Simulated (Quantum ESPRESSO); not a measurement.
Input of a Quantum ESPRESSO 7.5 run:

The input pw.in:

```
&CONTROL
  calculation = 'scf'
  prefix = 'pwscf'
  outdir = './tmp'
  pseudo_dir = './pseudo'
  tprnfor = .true.
  tstress = .true.
  disk_io = 'low'
/
&SYSTEM
  ibrav = 0
  nat = 2
  ntyp = 2
  ecutwfc = 84
  nbnd = 15
  input_dft = 'XC-000I-000I-150L-130L-000I-000I'
  occupations = 'smearing'
  smearing = 'fd'
  degauss = 0.00367493
/
&ELECTRONS
  conv_thr = 4d-10
  electron_maxstep = 120
  mixing_beta = 0.5
/
ATOMIC_SPECIES
As    74.9216 As.upf
Al    26.9815 Al.upf
CELL_PARAMETERS angstrom
   0.0000000000    2.8304000000    2.8304000000
   2.8304000000    0.0000000000    2.8304000000
   2.8304000000    2.8304000000    0.0000000000
ATOMIC_POSITIONS crystal
As     0.7500000000    0.7500000000    0.7500000000
Al     0.0000000000    0.0000000000    0.0000000000
K_POINTS automatic
8 8 8 0 0 0
```

File bands.in:

```
&CONTROL
  calculation = 'bands'
  prefix = 'pwscf'
  outdir = './tmp'
  pseudo_dir = './pseudo'
  disk_io = 'low'
  verbosity = 'high'
/
&SYSTEM
  ibrav = 0
  nat = 2
  ntyp = 2
  ecutwfc = 84
  nbnd = 15
  input_dft = 'XC-000I-000I-150L-130L-000I-000I'
  occupations = 'smearing'
  smearing = 'fd'
  degauss = 0.00367493
/
&ELECTRONS
  conv_thr = 1d-08
  electron_maxstep = 120
  mixing_beta = 0.5
  diago_full_acc = .true.
/
ATOMIC_SPECIES
As    74.9216 As.upf
Al    26.9815 Al.upf
CELL_PARAMETERS angstrom
   0.0000000000    2.8304000000    2.8304000000
   2.8304000000    0.0000000000    2.8304000000
   2.8304000000    2.8304000000    0.0000000000
ATOMIC_POSITIONS crystal
As     0.7500000000    0.7500000000    0.7500000000
Al     0.0000000000    0.0000000000    0.0000000000
K_POINTS crystal
60
 0.0000000000  0.0000000000  0.0000000000 1
 0.0625000000  0.0000000000  0.0625000000 1
 0.1250000000  0.0000000000  0.1250000000 1
 0.1875000000  0.0000000000  0.1875000000 1
 0.2500000000  0.0000000000  0.2500000000 1
 0.3125000000  0.0000000000  0.3125000000 1
 0.3750000000  0.0000000000  0.3750000000 1
 0.4375000000  0.0000000000  0.4375000000 1
 0.5000000000  0.0000000000  0.5000000000 1
 0.5000000000  0.0625000000  0.5625000000 1
 0.5000000000  0.1250000000  0.6250000000 1
 0.5000000000  0.1875000000  0.6875000000 1
 0.5000000000  0.2500000000  0.7500000000 1
 0.4375000000  0.3125000000  0.7500000000 1
 0.3750000000  0.3750000000  0.7500000000 1
 0.3375000000  0.3375000000  0.6750000000 1
 0.3000000000  0.3000000000  0.6000000000 1
 0.2625000000  0.2625000000  0.5250000000 1
 0.2250000000  0.2250000000  0.4500000000 1
 0.1875000000  0.1875000000  0.3750000000 1
 0.1500000000  0.1500000000  0.3000000000 1
 0.1125000000  0.1125000000  0.2250000000 1
 0.0750000000  0.0750000000  0.1500000000 1
 0.0375000000  0.0375000000  0.0750000000 1
 0.0000000000  0.0000000000  0.0000000000 1
 0.0625000000  0.0625000000  0.0625000000 1
 0.1250000000  0.1250000000  0.1250000000 1
 0.1875000000  0.1875000000  0.1875000000 1
 0.2500000000  0.2500000000  0.2500000000 1
 0.3125000000  0.3125000000  0.3125000000 1
 0.3750000000  0.3750000000  0.3750000000 1
 0.4375000000  0.4375000000  0.4375000000 1
 0.5000000000  0.5000000000  0.5000000000 1
 0.5250000000  0.4500000000  0.5250000000 1
 0.5500000000  0.4000000000  0.5500000000 1
 0.5750000000  0.3500000000  0.5750000000 1
 0.6000000000  0.3000000000  0.6000000000 1
 0.6250000000  0.2500000000  0.6250000000 1
 0.5833333333  0.2500000000  0.6666666667 1
 0.5416666667  0.2500000000  0.7083333333 1
 0.5000000000  0.2500000000  0.7500000000 1
 0.5000000000  0.2857142857  0.7142857143 1
 0.5000000000  0.3214285714  0.6785714286 1
 0.5000000000  0.3571428571  0.6428571429 1
 0.5000000000  0.3928571429  0.6071428571 1
 0.5000000000  0.4285714286  0.5714285714 1
 0.5000000000  0.4642857143  0.5357142857 1
 0.5000000000  0.5000000000  0.5000000000 1
 0.4821428571  0.4821428571  0.5357142857 1
 0.4642857143  0.4642857143  0.5714285714 1
 0.4464285714  0.4464285714  0.6071428571 1
 0.4285714286  0.4285714286  0.6428571429 1
 0.4107142857  0.4107142857  0.6785714286 1
 0.3928571429  0.3928571429  0.7142857143 1
 0.3750000000  0.3750000000  0.7500000000 1
 0.6250000000  0.2500000000  0.6250000000 1
 0.5937500000  0.1875000000  0.5937500000 1
 0.5625000000  0.1250000000  0.5625000000 1
 0.5312500000  0.0625000000  0.5312500000 1
 0.5000000000  0.0000000000  0.5000000000 1
```

Potentials or basis: PseudoDojo 0.4.1 SR PBE standard.

Launch:

```sh
$ OMP_NUM_THREADS=1 pw.x -in pw.in > pw.out
$ OMP_NUM_THREADS=1 pw.x -in bands.in > bands.out
```

(1) Estimate the pressure.

(2) What does it give for the band gap along the path?

(3) Predict the band gap on the k mesh.

Results:

(1) 0.1 GPa.

(2) 1.24 eV, indirect (least direct gap 1.92 eV).

(3) 1.24 eV, indirect (least direct gap 1.92 eV).

Caveat: the potentials were made for another functional, which shifts forces and pressure; SOGGA exchange is joined with the correlation of PBE here.

Time and hardware: the SOGGA band structure behind this (2 atoms in its input) took 59 s on one thread of Arm Neoverse V2. The host was shared with other jobs, which can slow a run.
